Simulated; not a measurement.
**BaGaGeH, one cell by several methods**

```
Ba Ga Ge H
1.0
     4.46331    0.00000    0.00000
    -2.23166    3.86534    0.00000
     0.00000    0.00000    5.26870
Ba Ga Ge H
1 1 1 1
Direct
  0.33333 0.66667 0.00000
  0.00000 0.00000 0.55060
  0.66667 0.33333 0.44630
  0.00000 0.00000 0.88300
```

Atoms are numbered in the order listed.

The geometry is COD entry 4124024, unchecked; take it as a test cell. The listed cell was then made from it by scaling, straining or moving an atom.

Spin–orbit coupling is left out, though it moves levels of the heavy atoms by tenths of an eV or more.

Levels of theory: DFT, PBEsol, PAW with the program's default frozen-core files, scalar-relativistic; DFT, PBEsol, all-electron PAW with datasets made for the crystal, scalar-relativistic; DFT, PBEsol, all-electron LAPW, scalar-relativistic.

For PAW: a Γ-centred 8×8×6 k mesh, Fermi–Dirac smearing of 0.02 eV, cutoff 420 eV, no spin polarisation; the PAW files were made with PBE, and the program remakes their frozen cores for this functional. The crystal-made all-electron datasets (AE datasets) take a cutoff of 360 eV at this cell. LAPW targets a basis error of 1 meV/atom. The runs share mesh, smearing and spin set-up. Plane-wave (PAW) pressures include the program's estimate of the Pulay term.

Stress and pressure are positive in compression.

The change that made this cell: equal xx and yy strain of +2 %.

Spin–orbit coupling is left out, which moves gradients at and beside heavy atoms by some per cent and at worst by a factor of two.

```json
{"quantity": "pressure (GPa)", "PAW": "-4.28", "AE datasets": "-4.28", "LAPW": "-4.27"}
{"quantity": "stress xx (GPa)", "PAW": "-4.81", "AE datasets": "-4.80", "LAPW": "-4.80"}
{"quantity": "stress zz (GPa)", "PAW": "-3.23", "AE datasets": "-3.23", "LAPW": "-3.23"}
{"quantity": "force on Ba1, z (eV/Å)", "PAW": "0.014", "AE datasets": "0.015", "LAPW": "0.015"}
{"quantity": "force on Ga2, z (eV/Å)", "PAW": "0.015", "AE datasets": "0.016", "LAPW": "0.017"}
{"quantity": "force on Ge3, z (eV/Å)", "PAW": "-0.022", "AE datasets": "-0.023", "LAPW": "-0.023"}
{"quantity": "band gap (eV)", "PAW": "0.148", "AE datasets": "0.146", "LAPW": "0.147"}
{"quantity": "largest principal field gradient Vzz at Ba1 (10²¹ V/m²)", "PAW": "4.70", "AE datasets": "4.72", "LAPW": "–"}
{"quantity": "largest principal field gradient Vzz at Ga2 (10²¹ V/m²)", "PAW": "1.04", "AE datasets": "1.04", "LAPW": "–"}
{"quantity": "largest principal field gradient Vzz at Ge3 (10²¹ V/m²)", "PAW": "-9.10", "AE datasets": "-9.12", "LAPW": "–"}
{"quantity": "largest principal field gradient Vzz at H4 (10²¹ V/m²)", "PAW": "0.38", "AE datasets": "0.36", "LAPW": "–"}
```

PAW's pressure differs from the LAPW value by about 0.01 GPa or less. Datasets made for the crystal and LAPW share parts of one code, so their agreement isn't an independent check.

Time and hardware: 3 timed runs behind this (inputs of 4 atoms) took 16 s to 3.2 min of wall time each, on one thread of Arm Neoverse V1. Launch command: `dft run input.yaml --threads 1 --pin off --max-ram 4096MiB --backend cpu --events-out ev --progress --plain --runs-dir out`. The hosts were shared with other jobs. The program was a development build.
